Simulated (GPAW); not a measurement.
# WN2 (P-6m2) in GPAW: convergence with plane-wave cutoff (eV)

Aim: find how far plane-wave cutoff (eV) must go before the results for WN2 settle, at RPBE. This setting moves, with any that are tied to it; all else stays.

All numbers are computed with GPAW 26.7.0; they aren't measurements. Logs are shortened: lines on timing, memory, paths and dates and some standing lists are left out, and cuts for length are marked. The log counts tension as positive stress, the text compression.

**1. Starting point**

Symmetry: P-6m2, No. 187, hexagonal system. Conventional cell: a = 2.916 Å, b = 2.916 Å, c = 3.901 Å, α = 90.00°, β = 90.00°, γ = 120.00°. Around W (site symmetry -6m2) lie 6 N at 2.09 Å. Around N (site symmetry 3m) lie 1 N at 1.42 Å.

The cell comes from a database or a generator and needn't be the stable form of this composition.

**2. With plane-wave cutoff (eV) 300**

run.py reads:

```python
from ase.dft.bandgap import bandgap
from ase.io import read, write
from ase.units import GPa
from gpaw import GPAW, PW

atoms = read('WN2.xyz')

calc = GPAW(mode=PW(300),
            xc='RPBE',
            kpts={'size': (6, 6, 4), 'gamma': True},
            occupations={'name': 'fermi-dirac', 'width': 0.05},
            nbands=24,
            convergence={'density': 1e-05, 'energy': 1e-05},
            maxiter=100,
            txt='gpaw.txt')
atoms.calc = calc
energy = atoms.get_potential_energy()
forces = atoms.get_forces()
stress = atoms.get_stress()
calc.write('gs.gpw')
write('result.traj', atoms)
print(f'Energy: {energy:.6f} eV')
print('Forces (eV/A):')
print(forces.round(4))
print('Stress (GPa):', (stress / GPa).round(3))
print('Fermi level:', round(calc.get_fermi_level(), 4), 'eV')
print(f'Gap: {bandgap(calc)[0]:.4f} eV, direct: {bandgap(calc, direct=True)[0]:.4f} eV')
```

WN2.xyz reads:

```xyz
3
Lattice="2.9164117219 0.0000000000 0.0000000000 -1.4582058609 2.5256866390 0.0000000000 0.0000000000 0.0000000000 3.9011087300" Properties=species:S:1:pos:R:3 pbc="T T T"
W      1.4582058611      0.8418955462      1.9505543650
N      0.0000000000      0.0000000000      0.7090302567
N      0.0000000000      0.0000000000      3.1920784733
```

Potentials or basis: the program's PAW data sets (release 1.2.1) made for this functional, pw.

Command:

```
> OMP_NUM_THREADS=1 python run.py
```

It took 4.8 s on 1 thread of Arm Neoverse V2, shared host; peak memory 0.13 GiB.

What came out:

```
Free energy            : -17.6177 eV
Pressure               : -87.9 GPa
Largest force          : 1.734 eV/Å
Band gap on the k mesh : 0.95 eV, direct
```

**3. With plane-wave cutoff (eV) 350**

Edit run.py of step 2 so:

```diff
@@ -7,3 +7,3 @@
 
-calc = GPAW(mode=PW(300),
+calc = GPAW(mode=PW(350),
             xc='RPBE',
```

WN2.xyz is that of step 2.

Potentials or basis: the program's PAW data sets (release 1.2.1) made for this functional, pw.

Command:

```
> OMP_NUM_THREADS=1 python run.py
```

Run time: 6.1 s. Hardware: 1 thread of Arm Neoverse V2, shared host; peak memory 0.13 GiB.

What came out:

- Free energy: -21.5446 eV
- Pressure: -67.5 GPa
- Largest force: 0.249 eV/Å
- Band gap on the k mesh: 1.15 eV, indirect (least direct gap 1.17 eV)

**4. With plane-wave cutoff (eV) 400**

Edit run.py of step 3 so:

```diff
@@ -7,3 +7,3 @@
 
-calc = GPAW(mode=PW(350),
+calc = GPAW(mode=PW(400),
             xc='RPBE',
```

WN2.xyz is that of step 3.

Command:

```
> OMP_NUM_THREADS=1 python run.py
```

It took 6.4 s on 1 thread of Arm Neoverse V2, shared host; peak memory 0.13 GiB.

Results:

```
Free energy            : -24.0158 eV
Pressure               : -47.0 GPa
Largest force          : 0.519 eV/Å
Band gap on the k mesh : 1.16 eV, indirect (least direct gap 1.28 eV)
```

**5. With plane-wave cutoff (eV) 500**

Edit run.py of step 4 so:

```diff
@@ -7,3 +7,3 @@
 
-calc = GPAW(mode=PW(400),
+calc = GPAW(mode=PW(500),
             xc='RPBE',
```

WN2.xyz is that of step 4.

Command:

```
> OMP_NUM_THREADS=1 python run.py
```

Run time: 7.9 s. Hardware: 1 thread of Arm Neoverse V2, shared host; peak memory 0.14 GiB.

Results:

```yaml
Free_energy: -26.5012 eV
Pressure: -16.3 GPa
Largest_force: 0.051 eV/Å
Band_gap_on_the_k_mesh: 1.23 eV, indirect (least direct gap 1.46 eV)
```

**6. With plane-wave cutoff (eV) 600**

Edit run.py of step 5 so:

```diff
@@ -7,3 +7,3 @@
 
-calc = GPAW(mode=PW(500),
+calc = GPAW(mode=PW(600),
             xc='RPBE',
```

WN2.xyz is that of step 5.

Potentials or basis: the program's PAW data sets (release 1.2.1) made for this functional, pw.

Command:

```
> OMP_NUM_THREADS=1 python run.py
```

It took 11 s on 1 thread of Arm Neoverse V2, shared host; peak memory 0.15 GiB.

Results (log left out):

| Item | Value |
| --- | --- |
| Free energy | -27.3688 eV |
| Pressure | -0.4 GPa |
| Largest force | 0.060 eV/Å |
| Band gap on the k mesh | 1.26 eV, indirect (least direct gap 1.54 eV) |

**7. With plane-wave cutoff (eV) 700**

Edit run.py of step 6 so:

```diff
@@ -7,3 +7,3 @@
 
-calc = GPAW(mode=PW(600),
+calc = GPAW(mode=PW(700),
             xc='RPBE',
```

WN2.xyz is that of step 6.

Command:

```
> OMP_NUM_THREADS=1 python run.py
```

It took 12 s on 1 thread of Arm Neoverse V2, shared host; peak memory 0.15 GiB.

The run converged. Its results:

| Quantity | Value |
| --- | --- |
| Free energy | -27.6234 eV |
| Pressure | 6.0 GPa |
| Largest force | 0.068 eV/Å |
| Band gap on the k mesh | 1.26 eV, indirect (least direct gap 1.55 eV) |

**8. With plane-wave cutoff (eV) 800**

Edit run.py of step 7 so:

```diff
@@ -7,3 +7,3 @@
 
-calc = GPAW(mode=PW(700),
+calc = GPAW(mode=PW(800),
             xc='RPBE',
```

WN2.xyz is that of step 7.

Command:

```
> OMP_NUM_THREADS=1 python run.py
```

It took 13 s on 1 thread of Arm Neoverse V2, shared host; peak memory 0.16 GiB.

The run converged. Its results:

- Free energy: -27.6889 eV
- Pressure: 8.2 GPa
- Largest force: 0.084 eV/Å
- Band gap on the k mesh: 1.27 eV, indirect (least direct gap 1.56 eV)

**9. With plane-wave cutoff (eV) 1000**

Edit run.py of step 8 so:

```diff
@@ -7,3 +7,3 @@
 
-calc = GPAW(mode=PW(800),
+calc = GPAW(mode=PW(1000),
             xc='RPBE',
```

WN2.xyz is that of step 8.

Potentials or basis: the program's PAW data sets (release 1.2.1) made for this functional, pw.

Command:

```
> OMP_NUM_THREADS=1 python run.py
```

Wall time 21 s (1 thread of Arm Neoverse V2, shared host); peak memory 0.19 GiB.

It converged, with:

- Free energy: -27.7085 eV
- Pressure: 9.0 GPa
- Largest force: 0.080 eV/Å
- Band gap on the k mesh: 1.27 eV, indirect (least direct gap 1.56 eV)

**10. With plane-wave cutoff (eV) 1200**

Edit run.py of step 9 so:

```diff
@@ -7,3 +7,3 @@
 
-calc = GPAW(mode=PW(1000),
+calc = GPAW(mode=PW(1200),
             xc='RPBE',
```

WN2.xyz is that of step 9.

Potentials or basis: the program's PAW data sets (release 1.2.1) made for this functional, pw.

Command:

```
> OMP_NUM_THREADS=1 python run.py
```

gpaw.txt:

```text
__  _  _
 | _ |_)|_||  |
 |__||  | ||/\| - 26.7.0

Input parameters:
  mode=PW(ecut=1200.0),
  convergence={'density': 1e-05, 'energy': 1e-05},
  kpts=MonkhorstPack(size=(6, 6, 4), gamma=True),
  maxiter=100,
  nbands=24,
  occupations=Occupations(name='fermi-dirac', width=0.05),
  xc=XC(name='RPBE')

Diagonalizing LCAO Hamiltonian
Converting LCAO to pw mode

       N
           W

       N

Atoms  # Å, Bohr magnetons
|   | symbol |        x |        y |        z |    initial magnetic moments |
|---|--------|----------|----------|----------|-----------------------------|
| 0 |      W | 1.458206 | 0.841896 | 1.950554 | ( 0.0000,  0.0000,  0.0000) |
| 1 |      N | 0.000000 | 0.000000 | 0.709030 | ( 0.0000,  0.0000,  0.0000) |
| 2 |      N | 0.000000 | 0.000000 | 3.192078 | ( 0.0000,  0.0000,  0.0000) |

Unit cell  # Å
| periodic |         x |        y |        z |  lengths |     angles |
|----------|-----------|----------|----------|----------|------------|
|      yes |  2.916412 | 0.000000 | 0.000000 | 2.916412 |  90.000000 |
|      yes | -1.458206 | 2.525687 | 0.000000 | 2.916412 |  90.000000 |
|      yes |  0.000000 | 0.000000 | 3.901109 | 3.901109 | 120.000000 |

Number of symmetries: 12
Symmetry operations  # r_c * U_cc + t_c -> r_c
|    | kind |            matrix            |
|----|------|------------------------------|
|  0 |  σ   |  1, 1, 0,  0,-1, 0,  0, 0, 1 |
|  1 |  C2  |  1, 1, 0,  0,-1, 0,  0, 0,-1 |
|  2 |  E   |  1, 0, 0,  0, 1, 0,  0, 0, 1 |
|  3 |  σ   |  1, 0, 0,  0, 1, 0,  0, 0,-1 |
|  4 |  C3  |  0, 1, 0, -1,-1, 0,  0, 0, 1 |
|  5 |  S3  |  0, 1, 0, -1,-1, 0,  0, 0,-1 |
|  6 |  σ   |  0,-1, 0, -1, 0, 0,  0, 0, 1 |
|  7 |  C2  |  0,-1, 0, -1, 0, 0,  0, 0,-1 |
|  8 |  σ   | -1, 0, 0,  1, 1, 0,  0, 0, 1 |
|  9 |  C2  | -1, 0, 0,  1, 1, 0,  0, 0,-1 |
| 10 |  C3  | -1,-1, 0,  1, 0, 0,  0, 0, 1 |
| 11 |  S3  | -1,-1, 0,  1, 0, 0,  0, 0,-1 |

BZ-sampling:
  Number of BZ points: 144
  Number of IBZ points: 21

  Monkhorst-Pack size: [6, 6, 4]
  Monkhorst-Pack shift: [0.08333333333333333, 0.08333333333333333, 0.125]

K-points  # in reciprocal-cell coordinates
|     |                                coordinates |     weight |
|-----|--------------------------------------------|------------|
|   0 | (  0.00000000,   0.00000000,   0.00000000) | 0.00694444 |
|   1 | (  0.00000000,   0.00000000,   0.25000000) | 0.01388889 |
|   2 | (  0.00000000,   0.00000000,   0.50000000) | 0.00694444 |
|   3 | (  0.16666667,   0.00000000,   0.00000000) | 0.04166667 |
|   4 | (  0.16666667,   0.00000000,   0.25000000) | 0.08333333 |
|   5 | (  0.16666667,   0.00000000,   0.50000000) | 0.04166667 |
|   6 | (  0.33333333,  -0.16666667,   0.00000000) | 0.04166667 |
|   7 | (  0.33333333,  -0.16666667,   0.25000000) | 0.08333333 |
|   8 | (  0.33333333,  -0.16666667,   0.50000000) | 0.04166667 |
|   9 | (  0.33333333,   0.00000000,   0.00000000) | 0.04166667 |
| ... |                                            |            |
|  20 | (  0.50000000,   0.50000000,   0.50000000) | 0.02083333 |

Plane wave coefficients: 2736
Cutoff: 1200.0 eV

Spin-components: 1 (collinear spins)
Bands:           24
Projectors:      16
Spin-degeneracy: 2
Datatype:        complex128

Parallelization:
  kpt:    1
  domain: 1
  band:   1

Density:
  Valence electrons: 24.0
  Components: 1
  Grid points: [24 24 32]
  Charge: 0.0  # |e|

Potential:
  Grid points: [24 24 32]

species:
  W:
    name:    Tungsten
    Z:       74.0
    valence: 14
    core:    60
    charge:  0.0  # [|e|]
    compensation charges:
      type: gauss
      rc: 0.40  # [Å]
      lmax: 2
    cutoffs:
      filter: 2.36  # [Å]
      core: 3.02  # [Å]
    projectors
    | kind |    occ | energy [eV] | rcut [Å] |
    |------|--------|-------------|----------|
    |   5s |  2.000 |     -78.791 |    1.344 |
    |   6s |  2.000 |      -5.630 |    1.344 |
    |   5p |  6.000 |     -43.201 |    1.355 |
    |   6p |  0.000 |      -1.361 |    1.355 |
    |   5d |  4.000 |      -4.443 |    1.228 |
    |    d |        |      22.768 |    1.228 |

    Using partial waves for W as LCAO basis

  N:
    name:    Nitrogen
    Z:       7.0
    valence: 5
    core:    2
    charge:  0.0  # [|e|]
    compensation charges:
      type: gauss
      rc: 0.18  # [Å]
      lmax: 2
    cutoffs:
      filter: 1.11  # [Å]
      core: 0.96  # [Å]
    projectors
    | kind |    occ | energy [eV] | rcut [Å] |
    |------|--------|-------------|----------|
    |   2s |  2.000 |     -18.658 |    0.603 |
    |   2p |  3.000 |      -7.050 |    0.529 |
    |    s |        |       8.553 |    0.603 |
    |    p |        |      20.161 |    0.529 |
    |    d |        |       0.000 |    0.577 |

    Using partial waves for N as LCAO basis

Reference energy: -441752.214186  # eV

eigensolver:
  PPCG
  Converge bands: occupied
  niter=2

density mixing:
  MSR1-Mixer
  Pratt-step length: 0.05
  Maximum mixing coefficient: 0.75
  Old densities: 10
  SVD Regularization: 0.005
  Good broyden scale: 1.0
  Trust region scale: 1.0
  Backstep threshold: 4.0
  History deletion threshold: 6.0
  Fourier metric: weight=20.0, sigma=0.015

occupation numbers:
  Fermi-Dirac:
    width: 0.0500  # eV

poisson solver:
  ecut: 9600.0  # eV

xc functional:
  name: RPBE with 2 nearest neighbor stencil

convergence criteria:
- Maximum integral of absolute [dens]ity change: 1e-05 electrons / valence electron
- Maximum [total energy] change in last 3 cyles: 1e-05 eV / valence electron
- Maximum integral of absolute [eigenst]ate change: 4e-08 eV^2 / valence electron
maximum number of iterations: 100

SCF iterations
|iter     | |      energy | eigst |  dens |
|---------|-|-------------|-------|-------|
|iter:   1| |  -29.359813 | +0.12 |       |
|iter:   2| |  -28.834112 | -2.29 | -0.94 |
|iter:   3| |  -27.705115 | -1.61 | -1.00 |
|iter:   4| |  -27.706867 | -2.73 | -1.54 |
|iter:   5| |  -27.709762 | -3.30 | -1.79 |
|iter:   6| |  -27.711123 | -4.40 | -2.34 |
|iter:   7| |  -27.711153 | -5.82 | -3.24 |
|iter:   8| |  -27.711159c| -6.91 | -3.81 |
|iter:   9| |  -27.711160c| -7.71c| -4.34 |
|iter:  10| |  -27.711160c| -7.72c| -5.15c|

Converged in 10 steps
Energy contributions relative to reference atoms: (reference = -441752.214186)

Energy contributions:
  Kinetic:          26.757742
  Coulomb:         -28.839367
  Zero:              0.331435
  External:          0.000000
  Xc:              -25.960970
  Entropy:          -0.000000
  Spinorbit:         0.000000
  ----------------------------
  Free energy:     -27.711160
  Extrapolated:    -27.711160

dipole moment: (-3.678860, -14.599853, 0.000004)  # |e|*Ang

Fermi level: 13.487
Eigenvalues  # (at kpt = [0.000, 0.000, 0.000])
| band index |      eig [eV] | occ [0-2] |
|------------|---------------|-----------|
|          0 |       -61.765 |     2.000 |
|        ... |               |           |
|          4 |        -7.907 |     2.000 |
|          5 |         0.788 |     2.000 |
|          6 |         1.678 |     2.000 |
|          7 |         6.774 |     2.000 |
|          8 |         6.774 |     2.000 |
|          9 |        10.760 |     2.000 |
|         10 |        10.760 |     2.000 |
|         11 |        11.726 |     2.000 |
|         12 |        14.214 |     0.000 |
|         13 |        14.214 |     0.000 |
|         14 |        16.423 |     0.000 |
|         15 |        17.153 |     0.000 |
|         16 |        17.153 |     0.000 |
|         17 |        21.506 |     0.000 |
|         18 |        27.135 |     0.000 |
|         19 |        27.707 |     0.000 |
|        ... |               |           |
|         23 |        37.630 |     0.000 |

Gap: 1.266 eV
Transition (v -> c):
  (s=0, k=14, n=11, [0.33, 0.33, 0.50]) -> (s=0, k=12, n=12, [0.33, 0.33, 0.00])
Direct/indirect transitions are different
Direct gap: 1.556 eV
Transition at: (s=0, k=14, n=11, [0.33, 0.33, 0.50])

Forces  # eV/Ang
|        x |        y |        z |
|----------|----------|----------|
| -0.00000 | -0.00000 |  0.00000 |  # W    0
| -0.00000 |  0.00000 | -0.07940 |  # N    1
| -0.00000 |  0.00000 |  0.07940 |  # N    2

Stress tensor  # eV/Ang^3
|         x |         y |         z |
|-----------|-----------|-----------|
| -0.051368 |  0.000000 |  0.000000 |
|  0.000000 | -0.051368 |  0.000000 |
|  0.000000 |  0.000000 | -0.065911 |

# Writing to gs.gpw (mode='')
```

Wall time 23 s (1 thread of Arm Neoverse V2, shared host); peak memory 0.2 GiB.

What came out:

* Free energy: -27.7112 eV
* Pressure: 9.0 GPa
* Largest force: 0.079 eV/Å
* Band gap on the k mesh: 1.27 eV, indirect (least direct gap 1.56 eV)

**11. Result**

```tsv
plane-wave cutoff (eV)	energy less the tightest run, at zero smearing (meV/atom)	pressure (GPa)	largest force (eV/Å)	gap on the mesh (eV)	SCF cycles	CPU time (s)	peak memory (GiB)
300	3364.49	-87.93	1.734	0.949	10	4.8	0.13
350	2055.53	-67.47	0.249	1.152	10	6.1	0.13
400	1231.78	-46.99	0.519	1.158	10	6.4	0.13
500	403.31	-16.26	0.051	1.231	10	7.8	0.14
600	114.13	-0.43	0.060	1.261	10	11	0.15
700	29.24	5.99	0.068	1.265	10	12	0.15
800	7.41	8.16	0.084	1.267	10	13	0.16
1000	0.90	8.98	0.080	1.267	10	21	0.19
1200	0.00	9.01	0.079	1.266	10	23	0.2
```

Against the tightest run, the energy stays within 1 meV/atom from 1000 on; the pressure stays within 0.1 GPa from 1000 on; the largest force stays within 0.005 eV/Å from 800 on; the gap on the mesh stays within 0.01 eV from 600 on. The tightest run that finished is the yardstick and may itself not be fully converged.

Caveats: spin-orbit coupling is left out, which moves the levels of the heavy elements.
